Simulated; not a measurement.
# TiH2 (I4/mmm): reference runs

Reference runs on TiH2: the cell as given and a disturbed copy.

All numbers are computed with an electronic-structure code; they aren't measurements. Logs are shortened: lines on timing, memory, paths and dates and some standing lists are left out, and cuts for length are marked.

### Step 1. Starting point

Symmetry: I4/mmm, No. 139, tetragonal system. The conventional cell has a = 3.193 Å, b = 3.193 Å, c = 4.267 Å, α = 90.00°, β = 90.00°, γ = 90.00°. Around Ti (site symmetry 4/mmm) lie 8 H at 1.92 Å. Around H (site symmetry -4m2) lie 4 Ti at 1.92 Å and 2 H at 2.13 Å.

### Step 2. Single point, PBE

Input file input.yaml:

```yaml
crystal:
  lattice:
    - [-1.5965, 1.5965, 2.1335]
    - [1.5965, -1.5965, 2.1335]
    - [1.5965, 1.5965, -2.1335]
  atoms:
    - { symbol: Ti, position: [0.0, 0.0, 0.0] }
    - { symbol: H, position: [0.25, 0.75, 0.5] }
    - { symbol: H, position: [0.75, 0.25, 0.5] }
hamiltonian:
  xc: pbe
  pseudopotentials: { kind: paw }
kpoints:
  mp_grid: { grid: [12, 12, 12] }
scf:
  occupations: { method: fermi_dirac, width: 0.05 }
output:
  forces: true
  stress: true
  eigenvalues: true
```

Potentials or basis: built-in PAW.

Command:

```sh
$ dft run input.yaml --threads 2 --pin off --max-ram 5120MiB --backend cpu --events-out ev --progress --plain --runs-dir out
```

The program printed:

```text
Warning: RAYON_NUM_THREADS=2 ignored (pool sized by the plan → 2); use --threads N
Engine: dft, x86_64-unknown-linux-gnu
Pseudopotentials: kind: paw
Pseudopotential: Ti, paw, valence charge 12, recommended cutoff 420 eV (normal), Ti.paw
Pseudopotential: H, paw, valence charge 1, recommended cutoff 420 eV (normal), H.paw
Functional definition: PBE
  parameter kappa = 0.804
  parameter beta = 0.06672455060314922
  exchange = pbe_x(kappa = kappa, mu = beta*pi^2/3)
  correlation = pbe_c(beta = beta)
Crystal: 3 atoms, lattice volume = 21.752 Å³
Basis set: ecut = 420 eV, 427 PW (Γ), exchange–correlation on 48×48×48 points (8 copies of the dense FFT grid, shifted against one another)
Bands: 11, of which v1, the nominal top of the filled ones, is band 7 counted from 1 (6 counted from 0)
Symmetry: 16 space group operations
Space group: I4/mmm (ITA 139), of the structure as read, at distance tolerance 2.8e-5 Å
k-points: 163 of 1728
Non-local potential: Ti, projectors of the file, l = 0: 3, l = 1: 2, l = 2: 3, l = 3: 1
Non-local potential: H, projectors of the file, l = 0: 2, l = 1: 1
PAW form: soft (Blöchl's): semilocal exchange-correlation on the pseudo side does not see the compensation charge
PAW one-centre angular grid: Ti, 590 points (default); XC on 64 Gauss nodes
PAW one-centre angular grid: H, 110 points (default); XC on 64 Gauss nodes
Initial density: superposition of atomic densities (neutral atoms: chi_scale 0, normalization atom), corrected by the library's trained network
Initial wavefunctions: pseudopotential atomic-orbital guess
Functional: x = pbe(κ = 0.804, μ = 0.2195149727645171), c = pbe(β = 0.06672455060314922)
SCF iter   1: F=—  HF=-2532.898177 eV  |F-HF|=—  |Δ(HF+E_count)|=         —  Δρ=5.36e-3  dr2=2.67e-3  ethr=1.77e-3  ⟨swp⟩=4.2  Hψ=8957  notcnv=0
preconditioner: auto → none  [metal: Δε(μ)=0.035 eV  Ē_g=6.914 eV  σ=0.050 eV  W_gap=0.17  n_scr=8 (ndim 8)  ℏωp=19.5 eV  f_vac=0.000  D(μ)=1.29/eV (n_scr^D=14)  sad-step TF]
SCF iter   2: F=—  HF=-2532.898130 eV  |F-HF|=—  |Δ(HF+E_count)|=   4.65e-5  Δρ=3.14e-3  dr2=9.64e-4  ethr=1.91e-5  ⟨swp⟩=1.0  Hψ=3097  notcnv=0
SCF iter   3: F=—  HF=-2532.898297 eV  |F-HF|=—  |Δ(HF+E_count)|=   1.66e-4  Δρ=6.36e-4  dr2=8.51e-5  ethr=6.89e-6  ⟨swp⟩=2.5  Hψ=2254  notcnv=0
SCF iter   4: F=—  HF=-2532.898265 eV  |F-HF|=—  |Δ(HF+E_count)|=   3.18e-5  Δρ=2.52e-4  dr2=1.12e-5  ethr=6.08e-7  ⟨swp⟩=2.1  Hψ=2774  notcnv=0
SCF iter   5: F=—  HF=-2532.898263 eV  |F-HF|=—  |Δ(HF+E_count)|=   1.52e-6  Δρ=6.81e-5  dr2=7.00e-7  ethr=8.02e-8  ⟨swp⟩=2.3  Hψ=2231  notcnv=0
SCF iter   6: F=-2532.898263 eV  HF=-2532.898263 eV  |F-HF|=4.85e-9  |Δ(HF+E_count)|=   4.65e-8  Δρ=9.58e-6  dr2=1.18e-8  ethr=7.14e-10  ⟨swp⟩=5.7  Hψ=7956  notcnv=0
SCF 1 converged in 6 iterations: F = -2532.898263 eV  dr2 = 1.18e-8
SCF converged after 6 iterations
Free energy (F): -2532.898263 eV
Harris-Foulkes:  -2532.898263 eV  (|F-HF|=4.85e-9)
Internal energy: -2532.887101 eV  (E = F + TS)
E sigma→0 (E₀):  -2532.892682 eV
Entropy (-TS):   -0.011162 eV (-3.721 meV/atom)
Fermi energy:    11.932170 eV
--- Per-component energies (eV) ---
  E_band       = -174.802255
  E_kinetic    = 302.262626
  E_local      = -884.000994  (includes V_loc(G=0)·N_el)
  E_nonlocal   = 10.428040
  E_hartree    = 358.035135
  E_xc         = -117.154778
  E_vxc        = -147.570299  (∫ρ·V_xc dr)
  E_paw        = -1048.570732  (= ΣΔE_a)
  E_vpaw       = -171.992746  (= ΣTr[D̂ρ^β])
  E_aug_tail   = -0.002299  (compensation charges beyond the density's cutoff)
  E_ewald      = -1153.884098
  E_smearing   = -0.011162  (= −TS)
  E_closure    = 0.000000  (closes the sum)
  Σ components = -2532.898263   (vs F -2532.898263, Δ=0.00e0)
--- Forces (eV/Å), atoms counted from 1 ---
  atom   1  Ti    -0.00000000     0.00000000     0.00000000
  atom   2  H      0.00000000    -0.00000000     0.00000000
  atom   3  H      0.00000000     0.00000000     0.00000000
  max |Σ_I F_I| component: 2.17e-19 eV/Å
--- Stress (GPa, compression-positive) ---
       -0.936947       0.000000       0.000000
        0.000000      -0.936947       0.000000
        0.000000      -0.000000      -1.168845
  P = ⅓ Tr σ = -1.0142 GPa (-10.142 kbar)
--- Band table (eV; the first three rows and the last of 163) ---
  k-point 0: bands = ["-45.3095", "-21.3983", "-21.3983", "-21.3783", "1.4040", "11.5844", "11.5844", "11.8687", "12.4384", "13.1924", "13.6007"]
  k-point 1: bands = ["-45.3048", "-21.4254", "-21.4050", "-21.3876", "1.6242", "10.2863", "11.7080", "11.9622", "13.0543", "13.5910", "13.8789"]
  k-point 2: bands = ["-45.2918", "-21.4983", "-21.4232", "-21.4131", "2.2626", "8.8654", "12.0727", "12.2424", "12.5161", "13.6869", "15.6797"]
  k-point 162: bands = ["-45.2274", "-21.7569", "-21.5502", "-21.5502", "5.6731", "7.2087", "9.0006", "14.2768", "14.3371", "14.3371", "19.0272"]
```

It took 1.2 s on 2 threads of Intel Xeon Platinum 8488C (Sapphire Rapids), shared host; peak memory 0.39 GiB.

What came out:

```yaml
Free_energy: -2532.8983 eV
Pressure: -1.0 GPa
Band_gap_on_the_k_mesh: none (metal or under the smearing width)
```

Stress tensor (GPa, compression positive):
```
-0.94  0.00  0.00
 0.00 -0.94  0.00
 0.00  0.00 -1.17
```

### Step 3. Single point, PBE (atoms moved at random, drawn with an rms of 0.05 Å)

Input file input.yaml:

```yaml
crystal:
  lattice:
    - [-1.5965, 1.5965, 2.1335]
    - [1.5965, -1.5965, 2.1335]
    - [1.5965, 1.5965, -2.1335]
  atoms:
    - { symbol: Ti, position: [0.003937, 0.000304, -0.013044] }
    - { symbol: H, position: [0.265315, 0.757879, 0.505131] }
    - { symbol: H, position: [0.75114, 0.256316, 0.507805] }
hamiltonian:
  xc: pbe
  pseudopotentials: { kind: paw }
kpoints:
  mp_grid: { grid: [12, 12, 12] }
scf:
  occupations: { method: fermi_dirac, width: 0.05 }
output:
  forces: true
  stress: true
  eigenvalues: true
  write_density: true
  write_potential: true
  elf: true
  volumetric_format: npy
```

Potentials or basis: built-in PAW.

Command:

```sh
$ dft run input.yaml --threads 2 --pin off --max-ram 5120MiB --backend cpu --events-out ev --progress --plain --runs-dir out
```

The program printed:

```text
Warning: RAYON_NUM_THREADS=2 ignored (pool sized by the plan → 2); use --threads N
[... 9 set-up lines as earlier in the session ...]
Crystal: 3 atoms, lattice volume = 21.752 Å³
Basis set: ecut = 420 eV, 427 PW (Γ), exchange–correlation on 48×48×48 points (8 copies of the dense FFT grid, shifted against one another)
Bands: 11, of which v1, the nominal top of the filled ones, is band 7 counted from 1 (6 counted from 0)
Symmetry: 1 space group operations
Space group: P1 (ITA 1), of the structure as read, at distance tolerance 2.8e-5 Å
k-points: 868 of 1728 (time reversal used)
[... 8 set-up lines as earlier in the session ...]
SCF iter   1: F=—  HF=-2532.885364 eV  |F-HF|=—  |Δ(HF+E_count)|=         —  Δρ=5.36e-3  dr2=2.63e-3  ethr=1.77e-3  ⟨swp⟩=4.2  Hψ=48041  notcnv=0
preconditioner: auto → none  [metal: Δε(μ)=0.005 eV  Ē_g=6.911 eV  σ=0.050 eV  W_gap=0.02  n_scr=8 (ndim 8)  ℏωp=19.5 eV  f_vac=0.000  D(μ)=1.29/eV (n_scr^D=14)  sad-step TF]
SCF iter   2: F=—  HF=-2532.885333 eV  |F-HF|=—  |Δ(HF+E_count)|=   3.15e-5  Δρ=3.15e-3  dr2=9.57e-4  ethr=1.88e-5  ⟨swp⟩=1.0  Hψ=16492  notcnv=0
SCF iter   3: F=—  HF=-2532.885502 eV  |F-HF|=—  |Δ(HF+E_count)|=   1.70e-4  Δρ=6.03e-4  dr2=7.62e-5  ethr=6.83e-6  ⟨swp⟩=2.6  Hψ=12002  notcnv=0
SCF iter   4: F=—  HF=-2532.885479 eV  |F-HF|=—  |Δ(HF+E_count)|=   2.36e-5  Δρ=2.58e-4  dr2=1.21e-5  ethr=5.44e-7  ⟨swp⟩=2.1  Hψ=14668  notcnv=0
SCF iter   5: F=—  HF=-2532.885477 eV  |F-HF|=—  |Δ(HF+E_count)|=   1.95e-6  Δρ=7.52e-5  dr2=8.98e-7  ethr=8.65e-8  ⟨swp⟩=2.2  Hψ=11345  notcnv=0
SCF iter   6: F=-2532.885477 eV  HF=-2532.885477 eV  |F-HF|=9.26e-9  |Δ(HF+E_count)|=   1.01e-7  Δρ=1.15e-5  dr2=1.83e-8  ethr=7.14e-10  ⟨swp⟩=5.8  Hψ=52856  notcnv=0
SCF 1 converged in 6 iterations: F = -2532.885477 eV  dr2 = 1.83e-8
SCF converged after 6 iterations
Free energy (F): -2532.885477 eV
Harris-Foulkes:  -2532.885477 eV  (|F-HF|=9.26e-9)
Internal energy: -2532.874323 eV  (E = F + TS)
E sigma→0 (E₀):  -2532.879900 eV
Entropy (-TS):   -0.011154 eV (-3.718 meV/atom)
Fermi energy:    11.929437 eV
--- Per-component energies (eV) ---
  E_band       = -174.804558
  E_kinetic    = 302.304092
  E_local      = -884.206775  (includes V_loc(G=0)·N_el)
  E_nonlocal   = 10.434609
  E_hartree    = 358.122744
  E_xc         = -117.162455
  E_vxc        = -147.580334  (∫ρ·V_xc dr)
  E_paw        = -1048.577511  (= ΣΔE_a)
  E_vpaw       = -172.003409  (= ΣTr[D̂ρ^β])
  E_aug_tail   = -0.002315  (compensation charges beyond the density's cutoff)
  E_ewald      = -1153.786712
  E_smearing   = -0.011154  (= −TS)
  E_closure    = 0.000000  (closes the sum)
  Σ components = -2532.885477   (vs F -2532.885477, Δ=0.00e0)
--- Forces (eV/Å), atoms counted from 1 ---
  atom   1  Ti     0.26265008     0.23611500    -0.14366843
  atom   2  H     -0.07401840    -0.15979482    -0.05135834
  atom   3  H     -0.18863087    -0.07632022     0.19502676
  max |Σ_I F_I| component: 8.10e-7 eV/Å
--- Stress (GPa, compression-positive) ---
       -1.752034      -0.020846       0.472020
       -0.020846       0.251558       0.345656
        0.472021       0.345656      -0.986858
  P = ⅓ Tr σ = -0.8291 GPa (-8.291 kbar)
--- Band table (eV; the first three rows and the last of 868) ---
  k-point 0: bands = ["-45.3094", "-21.3986", "-21.3984", "-21.3784", "1.4048", "11.4511", "11.5836", "11.8465", "12.6103", "13.1908", "13.5999"]
  k-point 1: bands = ["-45.3046", "-21.4257", "-21.4051", "-21.3877", "1.6249", "10.2531", "11.7085", "11.9577", "13.0527", "13.5904", "13.9313"]
  k-point 2: bands = ["-45.2916", "-21.4985", "-21.4233", "-21.4131", "2.2629", "8.8520", "12.0726", "12.2378", "12.5171", "13.6863", "15.7100"]
  k-point 867: bands = ["-45.2272", "-21.7572", "-21.5507", "-21.5503", "5.6737", "7.2083", "9.0062", "14.2759", "14.3280", "14.3449", "18.8843"]
```

v_z.tsv:

```text
# z_ang	v_es[eV]	v_tot[eV]
# format = dft-planar-average/11
# xc	pbe
# density_cutoff_ev	1680
# datasets	Ti=:simpson_from_first_knot:soft	H=:simpson_from_first_knot:soft
# lattice	-1.596500000	1.596500000	2.133500000
# lattice	1.596500000	-1.596500000	2.133500000
# lattice	1.596500000	1.596500000	-2.133500000
# sites	3
# site	22	-0.026624831	-0.015024662	0.036877548
# site	1	1.592820067	0.020063216	1.105287410
# site	1	0.020724166	1.600697199	1.066005409
0.000000	2.347010e0	-9.398295e0
0.129431	2.522100e0	-9.162919e0
0.258863	2.901407e0	-8.673748e0
0.388294	3.484078e0	-7.941087e0
0.517726	4.247096e0	-6.999989e0
0.647157	5.154539e0	-5.904389e0
[... 16 lines left out ...]
2.847493	2.617077e0	-9.097343e0
2.976924	2.381072e0	-9.372253e0
```

It took 12 s on 2 threads of Intel Xeon Platinum 8488C (Sapphire Rapids), shared host; peak memory 0.61 GiB.

Results:

```
Free energy            : -2532.8855 eV
Pressure               : -0.8 GPa
Largest force          : 0.381 eV/Å
Band gap on the k mesh : none (metal or under the smearing width)
```

Forces on the atoms (eV/Å):
```
Ti   0.263  0.236 -0.144
H   -0.074 -0.160 -0.051
H   -0.189 -0.076  0.195
```

Stress tensor (GPa, compression positive):
```
-1.75 -0.02  0.47
-0.02  0.25  0.35
 0.47  0.35 -0.99
```

Levels at points of the mesh, in eV from the Fermi level:
```
              k point  band 4  band 5  band 6  band 7  band 8  band 9  band 10  band 11
   (0.00, 0.00, 0.00)  -33.31  -10.52   -0.48   -0.35   -0.08    0.68     1.26     1.67
  (0.00, 0.00, -0.50)  -33.43   -5.75   -5.50   -3.00    2.23    2.35     2.53     6.79
  (0.00, -0.50, 0.00)  -33.35   -7.30   -5.16   -0.36    0.06    2.18     2.35     4.75
 (0.00, -0.50, -0.50)  -33.35   -7.25   -5.21   -0.37    0.08    2.17     2.36     4.75
  (-0.50, 0.00, 0.00)  -33.35   -7.20   -5.28   -0.36    0.09    2.17     2.36     4.77
 (-0.50, 0.00, -0.50)  -33.35   -7.38   -5.06   -0.38    0.05    2.18     2.36     4.72
 (-0.50, -0.50, 0.00)  -33.43   -5.75   -5.49   -3.01    2.23    2.35     2.53     6.79
(-0.50, -0.50, -0.50)  -33.48   -6.26   -4.72   -2.92    2.35    2.40     2.42     6.95
```
